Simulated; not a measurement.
# BaGe2: pressure against volume

BaGe2, I4_1/amd, a = 4.718 Å, c = 14.610 Å. The structure is a COD entry; whether it is the stable form wasn't checked. The program: PBEsol, PAW, 420 eV, Γ-centred 10×10×10 mesh on 6 atoms, Gaussian smearing 0.10 eV; no spin polarisation. Shape and atoms are relaxed at each volume; pressure is positive in compression.

```
V (Å³/atom) P (GPa)
     23.849     7.52
     24.662     5.17
     25.475     3.17
     26.288     1.46
     27.101     0.00
     27.914        ?
     28.727    -2.30
     29.811    -3.48
```

Take V0 = 27.101 Å³/atom, fit the third-order Birch–Murnaghan form to the other rows, and predict the missing pressure.

With the Eulerian strain f = ½[(V0/V)^(2/3) − 1] and y = P/[3f(1 + 2f)^(5/2)], the form is the line y = B0 + 1.5 B0 (B0′ − 4) f. Rows (f, y): 0.04448, 45.5; 0.03244, 45.4; 0.02106, 45.3; 0.01026, 45.1; -0.01905, 44.3; -0.03078, 44.2. Means f = 0.009735, y = 44.967; Σ(Δf)² = 0.004321, ΣΔfΔy = 0.08247; the slope is their ratio. y = 44.78 + 19.08 f GPa, so B0 = 44.8 GPa and B0′ = 4 + 2 × (19.08)/(3 × 44.78) = 4.28. At V = 27.914, f = -0.00976, y = 44.59 and P = -1.24 GPa. The run gave -1.24 GPa, the same to the digits shown.

Cost: 8 runs of about 21 core-minutes in all, on Arm Neoverse V2 (shared hosts).